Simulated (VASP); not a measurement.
# ZrSiO4 (Zircon) (I4_1/amd) in VASP: notebook

Aim: see how the results for ZrSiO4 (Zircon) move with the level of theory and the settings. Levels: PBEsol, RPBE. Tasks: relaxation of cell and atoms, single point.

Program: VASP 6.6.1. These are calculated values, not measurements. Logs are shortened: lines on timing, memory, paths and dates and some standing lists are left out, and cuts for length are marked.

## Step 1: The crystal as given

Symmetry: I4_1/amd, No. 141, tetragonal system. Conventional cell: a = 6.607 Å, b = 6.607 Å, c = 5.982 Å, α = 90.00°, β = 90.00°, γ = 90.00°. Zr (site symmetry -4m2) has 8 O at 2.13 to 2.27 Å as nearest neighbours. Si (site symmetry -4m2) has 4 O at 1.62 Å as nearest neighbours. O (site symmetry m) is surrounded by 1 Si at 1.62 Å.

## Step 2: Relaxation of cell and atoms, PBEsol

INCAR

```
SYSTEM = ZrSiO4
PREC = Accurate
ENCUT = 600
EDIFF = 1E-6
ISMEAR = -1
SIGMA = 0.05
LREAL = .FALSE.
LASPH = .TRUE.
NELM = 80
ALGO = Fast
ISIF = 3
LWAVE = .FALSE.
LCHARG = .FALSE.
GGA = PS
IBRION = 2
NSW = 40
EDIFFG = -0.02
```

KPOINTS

```
Automatic mesh
0
G
  5 5 5
  0 0 0
```

POSCAR

```
ZrSiO4
1.0
   -3.3035000000      3.3035000000      2.9910000000
    3.3035000000     -3.3035000000      2.9910000000
    3.3035000000      3.3035000000     -2.9910000000
Zr Si O
2 2 8
Direct
    0.0000000000      0.0000000000      0.0000000000
    0.7500000000      0.2500000000      0.5000000000
    0.5000000000      0.5000000000      0.0000000000
    0.2500000000      0.7500000000      0.5000000000
    0.6797000000      0.4958000000      0.8161000000
    0.2458000000      0.9297000000      0.3161000000
    0.6797000000      0.8636000000      0.1839000000
    0.6136000000      0.9297000000      0.6839000000
    0.0703000000      0.3864000000      0.3161000000
    0.5042000000      0.3203000000      0.1839000000
    0.0703000000      0.7542000000      0.6839000000
    0.1364000000      0.3203000000      0.8161000000
```

Potentials or basis: VASP PAW PBE potentials, release 64 (Zr_sv, Si, O).

Launch:

```
$ cat potpaw_PBE.64/Zr_sv/POTCAR potpaw_PBE.64/Si/POTCAR potpaw_PBE.64/O/POTCAR > POTCAR
$ mpirun -np 1 vasp_std > vasp.out
```

OUTCAR:

```text
SYSTEM = ZrSiO4
   PREC = Accurate
   ENCUT = 600
   EDIFF = 1E-6
   ISMEAR = -1
   LREAL = .FALSE.
   LASPH = .TRUE.
   NELM = 80
   ISIF = 3
   GGA = PS
   IBRION = 2
   NSW = 40
   EDIFFG = -0.02

 ion  position               nearest neighbor table
   1  0.000  0.000  0.000-   8 2.13   9 2.13   6 2.13  11 2.13  10 2.27   5 2.27  12 2.27   7 2.27
                             3 2.99   3 2.99   2 3.63   2 3.63   2 3.63   2 3.63
   2  0.750  0.250  0.500-   7 2.13  12 2.13  10 2.13   5 2.13  11 2.27   6 2.27   9 2.27   8 2.27
                             4 2.99   4 2.99   1 3.63   1 3.63   1 3.63   1 3.63
   3  0.500  0.500  0.000-   5 1.62  10 1.62   7 1.62  12 1.62   1 2.99   1 2.99
   4  0.250  0.750  0.500-   6 1.62  11 1.62   9 1.62   8 1.62   2 2.99   2 2.99
   5  0.680  0.496  0.816-   3 1.62   2 2.13   1 2.27
   6  0.246  0.930  0.316-   4 1.62   1 2.13   2 2.27
   7  0.680  0.864  0.184-   3 1.62   2 2.13   1 2.27
   8  0.614  0.930  0.684-   4 1.62   1 2.13   2 2.27
   9  0.070  0.386  0.316-   4 1.62   1 2.13   2 2.27
  10  0.504  0.320  0.184-   3 1.62   2 2.13   1 2.27
  11  0.070  0.754  0.684-   4 1.62   1 2.13   2 2.27
  12  0.136  0.320  0.816-   3 1.62   2 2.13   1 2.27

  LATTYP: Found a body centered tetragonal cell.
 ALAT       =     6.6070000000
 C/A-ratio  =     0.9054033601

  Lattice vectors:

 A1 = (  -3.3035000000,   3.3035000000,   2.9910000000)
 A2 = (   3.3035000000,  -3.3035000000,   2.9910000000)
 A3 = (   3.3035000000,   3.3035000000,  -2.9910000000)

Analysis of symmetry for initial positions (statically):
=====================================================================
 Subroutine PRICEL returns:
 Original cell was already a primitive cell.

 Routine SETGRP: Setting up the symmetry group for a
 body centered tetragonal supercell.

 Subroutine GETGRP returns: Found 16 space group operations
 (whereof  8 operations were pure point group operations)
 out of a pool of 16 trial point group operations.

The static configuration has the point symmetry D_2d.
 The point group associated with its full space group is D_4h.

Analysis of symmetry for dynamics (positions and initial velocities):
=====================================================================
 Subroutine PRICEL returns:
 Original cell was already a primitive cell.

 Routine SETGRP: Setting up the symmetry group for a
 body centered tetragonal supercell.

 Subroutine GETGRP returns: Found 16 space group operations
 (whereof  8 operations were pure point group operations)
 out of a pool of 16 trial point group operations.

The dynamic configuration has the point symmetry D_2d.
 The point group associated with its full space group is D_4h.

 Subroutine INISYM returns: Found 16 space group operations
 (whereof  8 operations are pure point group operations),
 and found     1 'primitive' translations

----------------------------------------------------------------------------------------

                                     Primitive cell

  volume of cell :     130.5645

  direct lattice vectors                    reciprocal lattice vectors
    -3.303500000  3.303500000  2.991000000     0.000000000  0.151354624  0.167168171
     3.303500000 -3.303500000  2.991000000     0.151354624  0.000000000  0.167168171
     3.303500000  3.303500000 -2.991000000     0.151354624  0.151354624  0.000000000

  length of vectors
     5.547279108  5.547279108  5.547279108     0.225507028  0.225507028  0.214047762

  position of ions in fractional coordinates (direct lattice)
     0.000000000  0.000000000  0.000000000
     0.750000000  0.250000000  0.500000000
     0.500000000  0.500000000  0.000000000
     0.250000000  0.750000000  0.500000000
     0.679700000  0.495800000  0.816100000
     0.245800000  0.929700000  0.316100000
     0.679700000  0.863600000  0.183900000
     0.613600000  0.929700000  0.683900000
     0.070300000  0.386400000  0.316100000
     0.504200000  0.320300000  0.183900000
     0.070300000  0.754200000  0.683900000
     0.136400000  0.320300000  0.816100000

  ion indices of the primitive-cell ions
   primitive index   ion index
                 1           1
                 2           2
                 3           3
                 4           4
                 5           5
                 6           6
                 7           7
                 8           8
                 9           9
                10          10
                11          11
                12          12

----------------------------------------------------------------------------------------

 KPOINTS: Automatic mesh

Automatic generation of k-mesh.
 Grid dimensions read from file:
 generate k-points for:    5    5    5

 Generating k-lattice:

  Cartesian coordinates                     Fractional coordinates (reciprocal lattice)
     0.000000000  0.030270925  0.033433634     0.200000000  0.000000000 -0.000000000
     0.030270925  0.000000000  0.033433634     0.000000000  0.200000000 -0.000000000
     0.030270925  0.030270925  0.000000000     0.000000000  0.000000000  0.200000000

  Length of vectors
     0.045101406  0.045101406  0.042809552

  Shift w.r.t. Gamma in fractional coordinates (k-lattice)
     0.000000000  0.000000000  0.000000000

 Subroutine IBZKPT returns following result:
 ===========================================

 Found     18 irreducible k-points:

 Following reciprocal coordinates:
            Coordinates               Weight
  0.000000  0.000000  0.000000      1.000000
  0.200000  0.000000  0.000000      8.000000
  0.400000  0.000000 -0.000000      8.000000
  0.200000  0.200000  0.000000      8.000000
  0.400000  0.200000 -0.000000     16.000000
 -0.400000  0.200000  0.000000     16.000000
[... 10 lines left out ...]
 -0.400000  0.400000  0.400000      4.000000
 -0.400000 -0.400000  0.400000      2.000000
   k-points           NKPTS =     18   k-points in BZ     NKDIM =     18   number of bands    NBANDS=     48
   number of dos      NEDOS =    301   number of ions     NIONS =     12
   total plane-waves  NPLWV = 110592
   dimension x,y,z NGX =    48 NGY =   48 NGZ =   48
   dimension x,y,z NGXF=    96 NGYF=   96 NGZF=   96
   ions per type =               2   2   8
   NGX,Y,Z   is equivalent  to a cutoff of  14.39, 14.39, 14.39 a.u.
   NGXF,Y,Z  is equivalent  to a cutoff of  28.77, 28.77, 28.77 a.u.
 SYSTEM =  ZrSiO4
   PREC   = accura    normal or accurate (medium, high low for compatibility)
   ISTART =      0    job   : 0-new  1-cont  2-samecut
   ICHARG =      2    charge: 1-file 2-atom 10-const
   ISPIN  =      1    spin polarized calculation?
   LNONCOLLINEAR =      F non collinear calculations
   LSORBIT =      F    spin-orbit coupling
   LASPH  =      T    aspherical Exc in radial PAW
   ENCUT  =  600.0 eV  44.10 Ry    6.64 a.u.  11.08 11.08 11.08*2*pi/ulx,y,z
   NELM   =     80;   NELMIN=  2; NELMDL= -5     # of ELM steps
   EDIFF  = 0.1E-05   stopping-criterion for ELM
   LREAL  =      F    real-space projection
   EDIFFG = -.2E-01   stopping-criterion for IOM
   NSW    =     40    number of steps for IOM
   IBRION =      2    ionic relax: 0-MD 1-quasi-New 2-CG
   NFREE  =      1    steps in history (QN), initial steepest desc. (CG)
   ISIF   =      3    stress and relaxation
   ISYM   =      2    0-nonsym 1-usesym 2-fastsym
   POTIM  = 0.5000    time-step for ionic-motion
   TEBEG  =    0.0;   TEEND  =   0.0 temperature during run
   PSTRESS=    0.0 pullay stress
   NELECT =      80.0000    total number of electrons
   NUPDOWN=      -1.0000    fix difference up-down
   EMIN   =  10.00;   EMAX   =-10.00  energy-range for DOS
   EFERMI =   0.00;   METHOD = LEGACY
   ISMEAR =    -1;   SIGMA  =   0.05  broadening in eV -4-tet -1-fermi 0-gaus
   EFERMI_NEDOS =   21; number of points for ismear=-14 and -15
   IALGO  =     68    algorithm
   IMIX   =      4    mixing-type and parameters
     AMIX     =   0.40;   BMIX     =  1.00
     AMIX_MAG =   1.60;   BMIX_MAG =  1.00
  volume/ion in A,a.u.               =      10.88        73.42
  Fermi-wavevector in a.u.,A,eV,Ry     =   1.390475  2.627617 26.305782  1.933420
  Thomas-Fermi vector in A             =   2.514406
   LORBIT       =      0    0 simple, 1 ext, 2 COOP (PROOUT), +10 PAW based schemes
   GGA     = PS    functional components
   LHFCALC =     F    Hartree Fock is set to
   AEXX    =    0.0000 exact exchange contribution
   IVDW    =     0    specifies the selected vdW correction
   LEPSILON=     F    determine dielectric tensor
   LRPA    =     F    only Hartree local field effects (RPA)
 conjugate gradient relaxation of ions
 non-spin polarized calculation
 RMM-DIIS sequential band-by-band and
  energy-cutoff  :      600.00
  volume of cell :      130.56
 maximum number of plane-waves:      4372
 NGX is ok and might be reduce to    48
   NGX = 23   NGY = 23   NGZ = 23

--------------------------------------- Ionic step        1  -------------------------------------------

 number of electron      80.0000005 magnetization

 Free energy of the ion-electron system (eV)
  ---------------------------------------------------
  ext. energy  EPLUGINS =         0.00000000
  ---------------------------------------------------
  free energy    TOTEN  =      -109.91942262 eV

  energy without entropy =     -109.91942262  energy(sigma->0) =     -109.91942262

------------------------ aborting loop because EDIFF is reached ----------------------------------------

  FORCE on cell =-STRESS in cart. coord.  units (eV):
  Direction    XX          YY          ZZ          XY          YZ          ZX
  --------------------------------------------------------------------------------------
  -------------------------------------------------------------------------------------
  Total        1.0537277      1.0537277      1.2037654      0.0000000      0.0000000      0.0000000
  in kB       12.9304598     12.9304598     14.7715957      0.0000000      0.0000000      0.0000000
  external PRESSURE =      13.5441718 kB  Pullay stress =       0.0000000 kB
[... 215 lines left out ...]
  energy  without entropy=     -109.9372694242  energy(sigma->0) =     -109.93726942

--------------------------------------- Ionic step        6  -------------------------------------------

 number of electron      80.0000005 magnetization

 Free energy of the ion-electron system (eV)
  ---------------------------------------------------
  ext. energy  EPLUGINS =         0.00000000
  ---------------------------------------------------
  free energy    TOTEN  =      -109.93737459 eV

  energy without entropy =     -109.93737459  energy(sigma->0) =     -109.93737459

 E-fermi :   5.6903     XC(G=0): -11.2857

 val. band max:        4.6366087732   @ k =   0.0000   0.0000   0.0000
 cond. band min:       9.3392645939   @ k =   0.2000   0.2000   0.2000
 fundamental gap:      4.7026558207
 Fermi energy:         5.6902733306

 k-point     1 :       0.0000    0.0000    0.0000
  band No.  band energies     occupation
      1     -42.7626      2.00000
      2     -42.7333      2.00000
      3     -21.1107      2.00000
      4     -21.1107      2.00000
      5     -20.9814      2.00000
      6     -20.9341      2.00000
[... 946 lines left out ...]
  FREE ENERGIE OF THE ION-ELECTRON SYSTEM (eV)
  ---------------------------------------------------
  free  energy   TOTEN  =      -109.9373745917 eV

  energy  without entropy=     -109.9373745916  energy(sigma->0) =     -109.93737459

 reached required accuracy - stopping structural energy minimisation
```

It took 14 min on 1 thread of Intel Xeon Platinum 8488C (Sapphire Rapids), shared host; peak memory 0.4 GiB.

Results:

* Free energy: -109.9374 eV
* Relaxed volume: 10.91 Å³/atom
* Relaxed cell: a = 5.552 Å, b = 5.552 Å, c = 5.552 Å, α = 106.90°, β = 106.90°, γ = 114.75°
* Space group after relaxing (to 0.05 Å): I4_1/amd (No. 141)
* Energy gained by relaxing: 1.5 meV/atom
* Ionic steps: 6
* Pressure after relaxing: 0.1 GPa
* Largest force after relaxing: 0.020 eV/Å
* Band gap on the k mesh: 4.70 eV, indirect (least direct gap 4.97 eV)

Forces in eV/Å, atoms in the order of the input:
```
Zr   0.000  0.000  0.000
Zr   0.000  0.000  0.000
Si   0.000  0.000  0.000
Si   0.000  0.000  0.000
O    0.011  0.000  0.017
O    0.000  0.011  0.017
O   -0.011  0.000  0.017
O    0.000 -0.011  0.017
O    0.011  0.000 -0.017
O    0.000 -0.011 -0.017
O   -0.011  0.000 -0.017
O    0.000  0.011 -0.017
```

The path:
| step | energy change (eV) | largest force (eV/Å) | pressure (GPa) | volume (Å³) |
| --- | --- | --- | --- | --- |
| 1 | 0.0000 | 0.4817 | 1.35 | 130.56 |
| 2 | 0.0476 | 0.8302 | -3.52 | 132.31 |
| 3 | -0.0174 | 0.0375 | -0.39 | 131.15 |
| 4 | -0.0174 | 0.0430 | -0.35 | 131.14 |
| 5 | -0.0178 | 0.0179 | 0.30 | 130.74 |
| 6 | -0.0180 | 0.0199 | 0.10 | 130.86 |

Final structure:
```xyz
12
Lattice="-3.3062 3.3062 2.9929 3.3062 -3.3062 2.9929 3.3062 3.3062 -2.9929" Properties=species:S:1:pos:R:3 pbc="T T T"
Zr    0.0000    0.0000    0.0000
Zr    0.0000    3.3062    1.4964
Si    0.0000    0.0000    2.9929
Si    3.3062    0.0000    1.4964
O     2.0842    3.3062    1.0819
O     3.3062   -1.2220    2.5783
O     1.2220    0.0000    4.0748
O     3.3062    1.2220    2.5783
O     2.0842    0.0000    0.4145
O     0.0000    1.2220    1.9109
O     4.5282    0.0000    0.4145
O     3.3062    2.0842   -1.0819
```

Caveat: the PAW data sets were made with another functional, which shifts forces and pressure a little; an odd mesh through Γ misses points on the zone boundary, where band edges often lie.

## Step 3: Relaxation of cell and atoms, RPBE

INCAR, as its differences from that of step 2:

```diff
@@ -13,3 +13,3 @@
 LCHARG = .FALSE.
-GGA = PS
+GGA = RP
 IBRION = 2
```

KPOINTS is that of step 2.

POSCAR is that of step 2.

Potentials or basis: VASP PAW PBE potentials, release 64 (Zr_sv, Si, O).

Launch:

```
$ cat potpaw_PBE.64/Zr_sv/POTCAR potpaw_PBE.64/Si/POTCAR potpaw_PBE.64/O/POTCAR > POTCAR
$ mpirun -np 1 vasp_std > vasp.out
```

Run time: 18 min. Hardware: 1 thread of Intel Xeon Platinum 8488C (Sapphire Rapids), shared host; peak memory 0.41 GiB.

The run converged. Its results:

```
Free energy                            : -100.4855 eV
Relaxed volume                         : 11.41 Å³/atom
Relaxed cell                           : a = 5.638 Å, b = 5.638 Å, c = 5.638 Å, α = 106.75°, β = 106.75°, γ = 115.05°
Space group after relaxing (to 0.05 Å) : I4_1/amd (No. 141)
Energy gained by relaxing              : 17.1 meV/atom
Ionic steps                            : 10
Pressure after relaxing                : 0.0 GPa
Largest force after relaxing           : 0.016 eV/Å
Band gap on the k mesh                 : 4.51 eV, indirect (least direct gap 4.69 eV)
```

Forces in eV/Å, atoms in the order of the input:
```
Zr   0.000  0.000  0.000
Zr   0.000  0.000  0.000
Si   0.000  0.000  0.000
Si   0.000  0.000  0.000
O    0.015  0.000  0.006
O    0.000  0.015  0.006
O   -0.015  0.000  0.006
O    0.000 -0.015  0.006
O    0.015  0.000 -0.006
O    0.000 -0.015 -0.006
O   -0.015  0.000 -0.006
O    0.000  0.015 -0.006
```

Stress tensor (GPa, compression positive):
```
-0.08  0.00  0.00
 0.00 -0.08  0.00
 0.00  0.00  0.01
```

Step by step:
```tsv
step	energy change (eV)	largest force (eV/Å)	pressure (GPa)	volume (Å³)
1	0.0000	0.3762	10.92	130.56
2	0.2365	1.2290	-12.38	145.08
3	-0.1886	0.3678	0.34	136.14
4	-0.1887	0.3527	0.59	136.01
5	-0.1967	0.2603	-0.37	137.39
6	-0.2028	0.0350	-0.02	136.84
7	-0.2040	0.0309	0.02	136.87
8	-0.2043	0.0268	0.07	136.90
9	-0.2044	0.0270	0.06	136.90
10	-0.2046	0.0157	-0.05	136.98
```

Final structure:
```
Zr Si O
1.0
    -3.36340    3.36340    3.02719
     3.36340   -3.36340    3.02719
     3.36340    3.36340   -3.02719
Zr Si O
2 2 8
Cartesian
  0.0000 0.0000 0.0000
  0.0000 3.3634 1.5136
  0.0000 0.0000 3.0272
  3.3634 0.0000 1.5136
  2.1287 3.3634 1.0896
  3.3634 -1.2347 2.6032
  1.2347 0.0000 4.1168
  3.3634 1.2347 2.6032
  2.1287 0.0000 0.4240
  0.0000 1.2347 1.9376
  4.5981 0.0000 0.4240
  3.3634 2.1287 -1.0896
```

Levels at points of the mesh, in eV from the valence-band top:
```
           k point  band 38  band 39  band 40  band 41  band 42  band 43
(0.00, 0.00, 0.00)    -0.58    -0.51     0.00     4.69     5.09     5.12
```

Caveat: the PAW data sets were made with another functional, which shifts forces and pressure a little; an odd mesh through Γ misses points on the zone boundary, where band edges often lie. RPBE and its kin give volumes clearly too large for solids.

[end of part 1 of 2]
